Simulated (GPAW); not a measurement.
# SiO2 (P6_422) in GPAW: second-harmonic response with LDA

Aim: the second-harmonic response of SiO2 with LDA.

Everything below comes from runs of GPAW 26.7.0. Logs are shortened: lines on timing, memory, paths and dates and some standing lists are left out, and cuts for length are marked. The log counts tension as positive stress, the text compression.

**1. The structure**

The structure is hexagonal, space group P6_422 (No. 181). Conventional cell: a = 5.061 Å, b = 5.061 Å, c = 5.541 Å, α = 90.00°, β = 90.00°, γ = 120.00°. Si (site symmetry 222) has 4 O at 1.61 Å as nearest neighbours. O (site symmetry 2) has 2 Si at 1.61 Å as nearest neighbours.

The cell comes from a database or a generator and needn't be the stable form of this composition.

**2. Second-harmonic response, LDA**

run.py reads:

```python
import numpy as np
from ase.dft.bandgap import bandgap
from ase.io import read, write
from gpaw import GPAW, PW
from gpaw.nlopt.matrixel import make_nlodata
from gpaw.nlopt.shg import get_shg
from gpaw.nlopt.shift import get_shift

atoms = read('SiO2.xyz')

calc = GPAW(mode=PW(550),
            xc='LDA',
            kpts={'size': (5, 5, 4), 'gamma': True},
            occupations={'name': 'fermi-dirac', 'width': 0.001},
            nbands=43,
            convergence={'density': 1e-06},
            maxiter=150,
            txt='gpaw.txt')
atoms.calc = calc
energy = atoms.get_potential_energy()
calc.write('gs.gpw')
write('result.traj', atoms)
print(f'Energy: {energy:.6f} eV')
print('Fermi level:', round(calc.get_fermi_level(), 4), 'eV')
print(f'Gap: {bandgap(calc)[0]:.4f} eV, direct: {bandgap(calc, direct=True)[0]:.4f} eV')

dense = calc.fixed_density(kpts={'size': (4, 4, 4), 'gamma': True},
                           nbands=102, convergence={'bands': 96, 'eigenstates': 1e-7},
                           symmetry={'point_group': False}, txt='dense.txt')
dense.write('dense.gpw', mode='all')

nlodata = make_nlodata('dense.gpw', nf=96)
freqs = np.linspace(0, 10, 201)
shg, shift = [freqs], [freqs]
for pol in ['xyz']:
    chi = get_shg(nlodata, freqs=freqs, eta=0.05, pol=pol, gauge='lg', out_name=f'shg_{pol}.npy')[1] * 1e12  # pm/V
    sigma = get_shift(nlodata, freqs=freqs, eta=0.05, pol=pol, out_name=f'shift_{pol}.npy')[1] * 1e6  # uA/V^2
    shg += [chi.real, chi.imag]
    shift += [sigma.real]
    print(f'chi(2) {pol} at zero frequency: {chi[0].real:.3f} pm/V')
np.savetxt('shg.dat', np.array(shg).T, fmt='%.3f')
np.savetxt('shift.dat', np.array(shift).T, fmt='%.3f')
```

SiO2.xyz reads:

```xyz
9
Lattice="5.0605222284 0.0000000000 0.0000000000 -2.5302611142 4.3825408062 0.0000000000 0.0000000000 0.0000000000 5.5413533100" Properties=species:S:1:pos:R:3 pbc="T T T"
Si     2.5302611142      0.0000000000      0.0000000000
Si     1.2651305571      2.1912704031      3.6942355402
Si    -1.2651305571      2.1912704031      1.8471177698
O     -0.9467829464      3.4683192598      0.9235588852
O      0.0000000000      1.8284430928      2.7706766550
O      1.5834781678      0.9142215464      4.6177944248
O      3.4770440606      0.9142215464      0.9235588852
O      2.5302611142      2.5540977134      2.7706766550
O      0.9467829464      3.4683192598      4.6177944248
```

Potentials or basis: the program's PAW data sets (release 1.2.1) made for this functional, pw.

The run is started by

```
$ OMP_NUM_THREADS=1 python run.py
```

gpaw.txt:

```text
__  _  _
 | _ |_)|_||  |
 |__||  | ||/\| - 26.7.0

Input parameters:
  mode=PW(ecut=550.0),
  convergence={'density': 1e-06},
  kpts=MonkhorstPack(size=(5, 5, 4), gamma=True),
  maxiter=150,
  nbands=43,
  occupations=Occupations(name='fermi-dirac', width=0.001),
  xc=XC(name='LDA')

Diagonalizing LCAO Hamiltonian
Converting LCAO to pw mode

               O

               Oi
           O      O
         Si
          O
                   O

                Si

Atoms  # Å, Bohr magnetons
|   | symbol |         x |        y |        z |    initial magnetic moments |
|---|--------|-----------|----------|----------|-----------------------------|
| 0 |     Si |  2.530261 | 0.000000 | 0.000000 | ( 0.0000,  0.0000,  0.0000) |
| 1 |     Si |  1.265131 | 2.191270 | 3.694236 | ( 0.0000,  0.0000,  0.0000) |
| 2 |     Si | -1.265131 | 2.191270 | 1.847118 | ( 0.0000,  0.0000,  0.0000) |
| 3 |      O | -0.946783 | 3.468319 | 0.923559 | ( 0.0000,  0.0000,  0.0000) |
| 4 |      O |  0.000000 | 1.828443 | 2.770677 | ( 0.0000,  0.0000,  0.0000) |
| 5 |      O |  1.583478 | 0.914222 | 4.617794 | ( 0.0000,  0.0000,  0.0000) |
| 6 |      O |  3.477044 | 0.914222 | 0.923559 | ( 0.0000,  0.0000,  0.0000) |
| 7 |      O |  2.530261 | 2.554098 | 2.770677 | ( 0.0000,  0.0000,  0.0000) |
| 8 |      O |  0.946783 | 3.468319 | 4.617794 | ( 0.0000,  0.0000,  0.0000) |

Unit cell  # Å
| periodic |         x |        y |        z |  lengths |     angles |
|----------|-----------|----------|----------|----------|------------|
|      yes |  5.060522 | 0.000000 | 0.000000 | 5.060522 |  90.000000 |
|      yes | -2.530261 | 4.382541 | 0.000000 | 5.060522 |  90.000000 |
|      yes |  0.000000 | 0.000000 | 5.541353 | 5.541353 | 120.000000 |

Number of symmetries: 4
Symmetry operations  # r_c * U_cc + t_c -> r_c
|   | kind |            matrix            |
|---|------|------------------------------|
| 0 |  E   |  1, 0, 0,  0, 1, 0,  0, 0, 1 |
| 1 |  C2  |  1, 0, 0, -1,-1, 0,  0, 0,-1 |
| 2 |  C2  | -1, 0, 0,  1, 1, 0,  0, 0,-1 |
| 3 |  C2  | -1, 0, 0,  0,-1, 0,  0, 0, 1 |

BZ-sampling:
  Number of BZ points: 100
  Number of IBZ points: 27

  Monkhorst-Pack size: [5, 5, 4]
  Monkhorst-Pack shift: [0.0, 0.0, 0.125]

K-points  # in reciprocal-cell coordinates
|     |                                coordinates |     weight |
|-----|--------------------------------------------|------------|
|   0 | (  0.00000000,   0.00000000,   0.00000000) | 0.01000000 |
|   1 | (  0.00000000,   0.00000000,   0.25000000) | 0.02000000 |
|   2 | (  0.00000000,   0.00000000,   0.50000000) | 0.01000000 |
|   3 | (  0.00000000,   0.20000000,   0.00000000) | 0.02000000 |
|   4 | (  0.00000000,   0.20000000,   0.25000000) | 0.04000000 |
|   5 | (  0.00000000,   0.20000000,   0.50000000) | 0.02000000 |
|   6 | (  0.00000000,   0.40000000,   0.00000000) | 0.02000000 |
|   7 | (  0.00000000,   0.40000000,   0.25000000) | 0.04000000 |
|   8 | (  0.00000000,   0.40000000,   0.50000000) | 0.02000000 |
|   9 | (  0.20000000,   0.00000000,   0.00000000) | 0.04000000 |
| ... |                                            |            |
|  26 | (  0.40000000,   0.40000000,   0.50000000) | 0.04000000 |

Plane wave coefficients: 3633
Cutoff: 550.0 eV

Spin-components: 1 (collinear spins)
Bands:           43
Projectors:      45
Spin-degeneracy: 2
Datatype:        complex128

Parallelization:
  kpt:    1
  domain: 1
  band:   1

Density:
  Valence electrons: 48.0
  Components: 1
  Grid points: [28 28 30]
  Charge: 0.0  # |e|

Potential:
  Grid points: [28 28 30]

species:
  Si:
    name:    Silicon
    Z:       14.0
    valence: 4
    core:    10
    charge:  0.0  # [|e|]
    compensation charges:
      type: gauss
      rc: 0.33  # [Å]
      lmax: 2
    cutoffs:
      filter: 1.86  # [Å]
      core: 2.06  # [Å]
    projectors
    | kind |    occ | energy [eV] | rcut [Å] |
    |------|--------|-------------|----------|
    |   3s |  2.000 |     -10.878 |    1.058 |
    |   3p |  2.000 |      -4.162 |    1.058 |
    |    s |        |      16.334 |    1.058 |
    |    p |        |      23.049 |    1.058 |
    |    d |        |       0.000 |    1.058 |

    Using partial waves for Si as LCAO basis

  O:
    name:    Oxygen
    Z:       8.0
    valence: 6
    core:    2
    charge:  0.0  # [|e|]
    compensation charges:
      type: gauss
      rc: 0.21  # [Å]
      lmax: 2
    cutoffs:
      filter: 1.17  # [Å]
      core: 0.83  # [Å]
    projectors
    | kind |    occ | energy [eV] | rcut [Å] |
    |------|--------|-------------|----------|
    |   2s |  2.000 |     -23.752 |    0.688 |
    |   2p |  4.000 |      -9.195 |    0.598 |
    |    s |        |       3.459 |    0.688 |
    |    p |        |      18.016 |    0.598 |
    |    d |        |       0.000 |    0.619 |

    Using partial waves for O as LCAO basis

Reference energy: -35743.587959  # eV

eigensolver:
  PPCG
  Converge bands: occupied
  niter=2

density mixing:
  MSR1-Mixer
  Pratt-step length: 0.05
  Maximum mixing coefficient: 0.75
  Old densities: 10
  SVD Regularization: 0.005
  Good broyden scale: 1.0
  Trust region scale: 1.0
  Backstep threshold: 4.0
  History deletion threshold: 6.0
  Fourier metric: weight=20.0, sigma=0.015

occupation numbers:
  Fermi-Dirac:
    width: 0.0010  # eV

poisson solver:
  ecut: 4400.0  # eV

xc functional:
  name: None

convergence criteria:
- Maximum integral of absolute [dens]ity change: 1e-06 electrons / valence electron
- Maximum [total energy] change in last 3 cyles: 0.0005 eV / valence electron
- Maximum integral of absolute [eigenst]ate change: 4e-08 eV^2 / valence electron
maximum number of iterations: 150

SCF iterations
|iter     | |      energy | eigst |  dens |
|---------|-|-------------|-------|-------|
|iter:   1| |  -85.744983 | +0.45 |       |
|iter:   2| |  -83.899704 | -1.49 | -0.69 |
|iter:   3| |  -77.269932 | -0.86 | -0.74 |
|iter:   4| |  -77.279738 | -2.85 | -1.39 |
|iter:   5| |  -77.290991c| -3.53 | -1.71 |
|iter:   6| |  -77.291236c| -5.24 | -2.83 |
|iter:   7| |  -77.291263c| -6.43 | -3.34 |
|iter:   8| |  -77.291263c| -7.12 | -3.97 |
|iter:   9| |  -77.291263c| -8.18c| -4.39 |
|iter:  10| |  -77.291263c| -8.67c| -5.18 |
|iter:  11| |  -77.291263c| -9.52c| -5.92 |
|iter:  12| |  -77.291263c|-10.36c| -6.55c|

Converged in 12 steps
Energy contributions relative to reference atoms: (reference = -35743.587959)

Energy contributions:
  Kinetic:          80.048000
  Coulomb:         -72.493229
  Zero:              0.388902
  External:          0.000000
  Xc:              -85.234935
  Entropy:          -0.000000
  Spinorbit:         0.000000
  ----------------------------
  Free energy:     -77.291263
  Extrapolated:    -77.291263

dipole moment: (-5.395558, -9.345387, -11.816454)  # |e|*Ang

Fermi level: 1.667
Eigenvalues  # (at kpt = [0.000, 0.000, 0.000])
| band index |      eig [eV] | occ [0-2] |
|------------|---------------|-----------|
|          0 |       -18.730 |     2.000 |
|        ... |               |           |
|         16 |        -1.283 |     2.000 |
|         17 |        -1.276 |     2.000 |
|         18 |        -1.276 |     2.000 |
|         19 |        -0.536 |     2.000 |
|         20 |        -0.536 |     2.000 |
|         21 |        -0.002 |     2.000 |
[... 8 lines left out ...]
|         30 |        11.329 |     0.000 |
|         31 |        12.364 |     0.000 |
|        ... |               |           |
|         42 |        15.968 |     0.000 |

Gap: 5.477 eV
Transition (v -> c):
  (s=0, k=2, n=23, [0.00, 0.00, 0.50]) -> (s=0, k=0, n=24, [0.00, 0.00, 0.00])
Direct/indirect transitions are different
Direct gap: 5.666 eV
Transition at: (s=0, k=0, n=23, [0.00, 0.00, 0.00])
# Writing to gs.gpw (mode='')
```

It took 15 min on 1 thread of Arm Neoverse V1, shared host; peak memory 0.6 GiB.

What came out:

```
Free energy            : -77.2913 eV
Band gap on the k mesh : 5.48 eV, indirect (least direct gap 5.67 eV)
```

Caveat: independent particles: no local fields, no excitons, no shift of the gap; the long-wavelength limit can be off by a per cent or two. A k mesh can miss the band edges.
